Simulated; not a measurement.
# CaS (Oldhamite) (Fm-3m): convergence with smearing width

Aim: find how far smearing width must go before the results for CaS (Oldhamite) settle, at PBE. This setting moves, with any that are tied to it; all else stays.

Everything below comes from runs of the program. Logs are shortened: lines on timing, memory, paths and dates and some standing lists are left out, and cuts for length are marked.

## 1. The crystal as given

It takes space group Fm-3m (No. 225, cubic). Conventional cell: a = 5.686 Å, b = 5.686 Å, c = 5.686 Å, α = 90.00°, β = 90.00°, γ = 90.00°. Ca (site symmetry m-3m) has 6 S at 2.84 Å as nearest neighbours. S (site symmetry m-3m) has 6 Ca at 2.84 Å as nearest neighbours.

## 2. With smearing width 0.3 eV

Input file input.yaml:

```yaml
crystal:
  lattice:
    - [0.0, 2.843, 2.843]
    - [2.843, 0.0, 2.843]
    - [2.843, 2.843, 0.0]
  atoms:
    - { symbol: Ca, position: [0.0, 0.0, 0.0] }
    - { symbol: S, position: [0.5, 0.5, 0.5] }
hamiltonian:
  xc: pbe
  pseudopotentials: { kind: nc }
kpoints:
  mp_grid: { grid: [7, 7, 7] }
scf:
  occupations: { method: cold, width: 0.3 }
output:
  forces: true
  stress: true
  eigenvalues: true
```

Potentials or basis: PseudoDojo standard (PBE files).

On the command line:

```bash
$ dft run input.yaml --threads 2 --pin off --max-ram 5632MiB --backend cpu --events-out ev --progress --plain --runs-dir out
```

Run time: 1.2 s. Hardware: 2 threads of Arm Neoverse V1, shared host; peak memory 0.3 GiB.

What came out:

```yaml
Free_energy: -1357.1768 eV
Pressure: 0.7 GPa
Band_gap_on_the_k_mesh: 2.42 eV, indirect (least direct gap 3.21 eV)
```

## 3. With smearing width 0.2 eV

Changes to input.yaml since step 2:

```diff
@@ -14,3 +14,3 @@
 scf:
-  occupations: { method: cold, width: 0.3 }
+  occupations: { method: cold, width: 0.2 }
 output:
```

Potentials or basis: PseudoDojo standard (PBE files).

On the command line:

```bash
$ dft run input.yaml --threads 2 --pin off --max-ram 5632MiB --backend cpu --events-out ev --progress --plain --runs-dir out
```

Run time: 1.2 s. Hardware: 2 threads of Arm Neoverse V1, shared host; peak memory 0.3 GiB.

Results:

```yaml
Free_energy: -1357.1768 eV
Pressure: 0.7 GPa
Band_gap_on_the_k_mesh: 2.42 eV, indirect (least direct gap 3.21 eV)
```

## 4. With smearing width 0.15 eV

Changes to input.yaml since step 3:

```diff
@@ -14,3 +14,3 @@
 scf:
-  occupations: { method: cold, width: 0.2 }
+  occupations: { method: cold, width: 0.15 }
 output:
```

On the command line:

```bash
$ dft run input.yaml --threads 2 --pin off --max-ram 5632MiB --backend cpu --events-out ev --progress --plain --runs-dir out
```

Wall time 1.2 s (2 threads of Arm Neoverse V1, shared host); peak memory 0.3 GiB.

What came out:

```yaml
Free_energy: -1357.1768 eV
Pressure: 0.7 GPa
Band_gap_on_the_k_mesh: 2.42 eV, indirect (least direct gap 3.21 eV)
```

## 5. With smearing width 0.1 eV

Changes to input.yaml since step 4:

```diff
@@ -14,3 +14,3 @@
 scf:
-  occupations: { method: cold, width: 0.15 }
+  occupations: { method: cold, width: 0.1 }
 output:
```

On the command line:

```bash
$ dft run input.yaml --threads 2 --pin off --max-ram 5632MiB --backend cpu --events-out ev --progress --plain --runs-dir out
```

Wall time 1.2 s (2 threads of Arm Neoverse V1, shared host); peak memory 0.3 GiB.

What came out:

| Quantity | Value |
| --- | --- |
| Free energy | -1357.1768 eV |
| Pressure | 0.7 GPa |
| Band gap on the k mesh | 2.42 eV, indirect (least direct gap 3.21 eV) |

## 6. With smearing width 0.05 eV

Changes to input.yaml since step 5:

```diff
@@ -14,3 +14,3 @@
 scf:
-  occupations: { method: cold, width: 0.1 }
+  occupations: { method: cold, width: 0.05 }
 output:
```

Potentials or basis: PseudoDojo standard (PBE files).

On the command line:

```bash
$ dft run input.yaml --threads 2 --pin off --max-ram 5632MiB --backend cpu --events-out ev --progress --plain --runs-dir out
```

Run time: 1.2 s. Hardware: 2 threads of Arm Neoverse V1, shared host; peak memory 0.3 GiB.

Results (log left out):

- Free energy: -1357.1768 eV
- Pressure: 0.7 GPa
- Band gap on the k mesh: 2.42 eV, indirect (least direct gap 3.21 eV)

## 7. With smearing width 0.025 eV

Changes to input.yaml since step 6:

```diff
@@ -14,3 +14,3 @@
 scf:
-  occupations: { method: cold, width: 0.05 }
+  occupations: { method: cold, width: 0.025 }
 output:
```

On the command line:

```bash
$ dft run input.yaml --threads 2 --pin off --max-ram 5632MiB --backend cpu --events-out ev --progress --plain --runs-dir out
```

It took 1.2 s on 2 threads of Arm Neoverse V1, shared host; peak memory 0.3 GiB.

It converged, with:

```yaml
Free_energy: -1357.1768 eV
Pressure: 0.7 GPa
Band_gap_on_the_k_mesh: 2.42 eV, indirect (least direct gap 3.21 eV)
```

## 8. With smearing width 0.01 eV

Changes to input.yaml since step 7:

```diff
@@ -14,3 +14,3 @@
 scf:
-  occupations: { method: cold, width: 0.025 }
+  occupations: { method: cold, width: 0.01 }
 output:
```

On the command line:

```bash
$ dft run input.yaml --threads 2 --pin off --max-ram 5632MiB --backend cpu --events-out ev --progress --plain --runs-dir out
```

It took 1.2 s on 2 threads of Arm Neoverse V1, shared host; peak memory 0.3 GiB.

It converged, with:

```yaml
Free_energy: -1357.1768 eV
Pressure: 0.7 GPa
Band_gap_on_the_k_mesh: 2.42 eV, indirect (least direct gap 3.21 eV)
```

## 9. With smearing width 0.005 eV

Changes to input.yaml since step 8:

```diff
@@ -14,3 +14,3 @@
 scf:
-  occupations: { method: cold, width: 0.01 }
+  occupations: { method: cold, width: 0.005 }
 output:
```

Potentials or basis: PseudoDojo standard (PBE files).

On the command line:

```bash
$ dft run input.yaml --threads 2 --pin off --max-ram 5632MiB --backend cpu --events-out ev --progress --plain --runs-dir out
```

Output:

```text
Warning: RAYON_NUM_THREADS=2 ignored (pool sized by the plan → 2); use --threads N
Engine: dft, aarch64-unknown-linux-gnu
Pseudopotentials: kind: nc
Pseudopotential: Ca, nc, valence charge 10, recommended cutoff 925.187132 eV (normal), Ca.nc.paw (PseudoDojo's, or run here from an input of PseudoDojo's: the run reads no file of this project's for it)
Pseudopotential: S, nc, valence charge 6, recommended cutoff 770 eV (normal), S.nc.paw (PseudoDojo's, or run here from an input of PseudoDojo's: the run reads no file of this project's for it)
Functional definition: PBE
  parameter kappa = 0.804
  parameter beta = 0.06672455060314922
  exchange = pbe_x(kappa = kappa, mu = beta*pi^2/3)
  correlation = pbe_c(beta = beta)
Crystal: 2 atoms, lattice volume = 45.958 Å³
Basis set: ecut = 925.187132 eV, 2891 PW (Γ), exchange–correlation on 80×80×80 points (8 copies of the dense FFT grid, shifted against one another)
Bands: 12, of which v1, the nominal top of the filled ones, is band 8 counted from 1 (7 counted from 0)
Symmetry: 48 space group operations
Space group: Fm-3m (ITA 225), of the structure as read, at distance tolerance 3.6e-5 Å
k-points: 20 of 343
Non-local potential: Ca, projectors of the file, l = 0: 2, l = 1: 2, l = 2: 2
Non-local potential: S, projectors of the file, l = 0: 2, l = 1: 2, l = 2: 2
Initial density: superposition of atomic densities (chi_scale 0.1, normalization cell, long waves kept (reshape's long-wave potential 0.00 eV rms))
Initial wavefunctions: pseudopotential atomic-orbital guess
Functional: x = pbe(κ = 0.804, μ = 0.2195149727645171), c = pbe(β = 0.06672455060314922)
SCF iter   1: F=—  HF=-1357.455454 eV  |F-HF|=—  |Δ(HF+E_count)|=         —  Δρ=3.80e-2  dr2=8.28e-1  ethr=3.10e-3  ⟨swp⟩=8.1  Hψ=2189  notcnv=0
preconditioner: auto → none  [insulator: Δε(μ)=1.747 eV  Ē_g=8.348 eV  σ=0.005 eV  W_gap=1.00  n_scr=14 (ndim 8)  ℏωp=15.5 eV  f_vac=0.000  D(μ)=0.00/eV (n_scr^D=0)  ε∞_Penn≈4.4]
SCF iter   2: F=—  HF=-1357.175381 eV  |F-HF|=—  |Δ(HF+E_count)|=   2.80e-1  S|Δr|=    0.00e0  Δρ=1.31e-2  dr2=9.87e-2  ethr=3.10e-3  ⟨swp⟩=3.4  Hψ=733  notcnv=0
SCF iter   3: F=—  HF=-1357.171522 eV  |F-HF|=—  |Δ(HF+E_count)|=   3.86e-3  S|Δr|=    0.00e0  Δρ=6.14e-3  dr2=1.26e-2  ethr=6.17e-4  ⟨swp⟩=2.1  Hψ=393  notcnv=0
SCF iter   4: F=—  HF=-1357.176097 eV  |F-HF|=—  |Δ(HF+E_count)|=   4.58e-3  S|Δr|=    0.00e0  Δρ=1.49e-3  dr2=8.29e-4  ethr=7.86e-5  ⟨swp⟩=3.0  Hψ=402  notcnv=0
SCF iter   5: F=—  HF=-1357.176751 eV  |F-HF|=—  |Δ(HF+E_count)|=   6.54e-4  S|Δr|=    0.00e0  Δρ=1.71e-4  dr2=1.05e-5  ethr=5.18e-6  ⟨swp⟩=2.4  Hψ=407  notcnv=0
SCF iter   6: F=—  HF=-1357.176762 eV  |F-HF|=—  |Δ(HF+E_count)|=   1.07e-5  S|Δr|=    0.00e0  Δρ=4.43e-5  dr2=1.81e-6  ethr=6.58e-8  ⟨swp⟩=2.6  Hψ=475  notcnv=0
SCF iter   7: F=-1357.176761 eV  HF=-1357.176761 eV  |F-HF|=7.35e-8  |Δ(HF+E_count)|=   5.92e-7  S|Δr|=    0.00e0  Δρ=9.63e-6  dr2=8.93e-8  ethr=6.25e-10  ⟨swp⟩=4.8  Hψ=1222  notcnv=0
the search or the solves at the SCF's close seem to have found levels that the self-consistency loop had missed (the run counts 1). By its estimate they hold under 1e-12 electrons; where the run keeps them, the occupations were computed again with them
SCF 1 converged in 7 iterations: F = -1357.176761 eV  dr2 = 8.93e-8
SCF converged after 7 iterations
Stability not checked: this state was not tested for a lower state beside it, because cold or Methfessel-Paxton smearing, or corrected tetrahedra, fill the levels in a way that the test cannot read (fill_not_monotonic; see scf.lower_state_search)
Free energy (F): -1357.176761 eV
Harris-Foulkes:  -1357.176761 eV  (|F-HF|=7.35e-8)
Internal energy: -1357.176761 eV  (E = F + TS)
E sigma→0 (E₀):  -1357.176761 eV
Fermi energy:    7.302467 eV
Step filling:    the computed levels leave a gap of 2.4201 eV = 484.0 smearing widths at the electron count; against every level under it full and every level over it empty, smearing changes F+E_penalty+E_count by +0.00e0 meV and its σ→0 estimate by +0.00e0 meV
--- Per-component energies (eV) ---
  E_band       = -132.776246
  E_kinetic    = 468.143888
  E_local      = -969.802679  (includes V_loc(G=0)·N_el)
  E_nonlocal   = 130.468382
  E_hartree    = 256.311434
  E_xc         = -287.163695
  E_vxc        = -274.205722  (∫ρ·V_xc dr)
  E_ewald      = -955.134092
  E_smearing   = -0.000000  (= −TS)
  E_closure    = 0.000000  (closes the sum)
  Σ components = -1357.176761   (vs F -1357.176761, Δ=0.00e0)
--- Forces (eV/Å), atoms counted from 1 ---
  atom   1  Ca    -0.00000000     0.00000000    -0.00000000
  atom   2  S      0.00000000    -0.00000000     0.00000000
  max |Σ_I F_I| component: 6.51e-30 eV/Å
--- Stress (GPa, compression-positive) ---
        0.736578       0.000000       0.000000
        0.000000       0.736578       0.000000
        0.000000       0.000000       0.736578
  P = ⅓ Tr σ = 0.7366 GPa (7.366 kbar)
--- Band table (eV; the first three rows and the last of 20) ---
  k-point 0: bands = ["-33.1267", "-14.0984", "-14.0984", "-14.0984", "-5.2462", "6.0889", "6.0889", "6.0889", "10.2518", "10.2518", "10.2518", "10.2714"]
  k-point 1: bands = ["-33.1245", "-14.1312", "-14.1009", "-14.1009", "-5.1066", "5.2671", "5.8041", "5.8041", "10.2555", "10.5449", "10.5449", "11.2304"]
  k-point 2: bands = ["-33.1196", "-14.2031", "-14.1065", "-14.1065", "-4.7723", "3.9544", "5.2986", "5.2986", "10.4678", "11.2727", "11.2727", "12.6089"]
  k-point 19: bands = ["-33.1117", "-14.1911", "-14.1900", "-14.1436", "-4.4985", "4.1280", "4.2051", "4.8007", "10.4955", "11.4449", "12.2811", "12.6160"]
```

It took 1.5 s on 2 threads of Arm Neoverse V1, shared host; peak memory 0.31 GiB.

What came out:

* Free energy: -1357.1768 eV
* Pressure: 0.7 GPa
* Band gap on the k mesh: 2.42 eV, indirect (least direct gap 3.21 eV)

## 10. The series at a glance

| smearing width | energy less the tightest run, at zero smearing (meV/atom) | SCF cycles | CPU time (s) | peak memory (GiB) |
| --- | --- | --- | --- | --- |
| 0.3 eV | 0.00 | 7 | 2.2 | 0.3 |
| 0.2 eV | 0.00 | 7 | 2.2 | 0.3 |
| 0.15 eV | 0.00 | 7 | 2.2 | 0.3 |
| 0.1 eV | 0.00 | 7 | 2.2 | 0.3 |
| 0.05 eV | 0.00 | 7 | 2.3 | 0.3 |
| 0.025 eV | 0.00 | 7 | 2.3 | 0.3 |
| 0.01 eV | 0.00 | 7 | 2.3 | 0.3 |
| 0.005 eV | 0.00 | 7 | 2.8 | 0.31 |

Against the tightest run, the energy stays within 1 meV/atom from 0.3 eV on. The tightest run that finished is the yardstick and may itself not be fully converged.

Caveats: odd divisions of the mesh miss points on the zone boundary, where band edges often lie, so the gap on the mesh can be too wide.
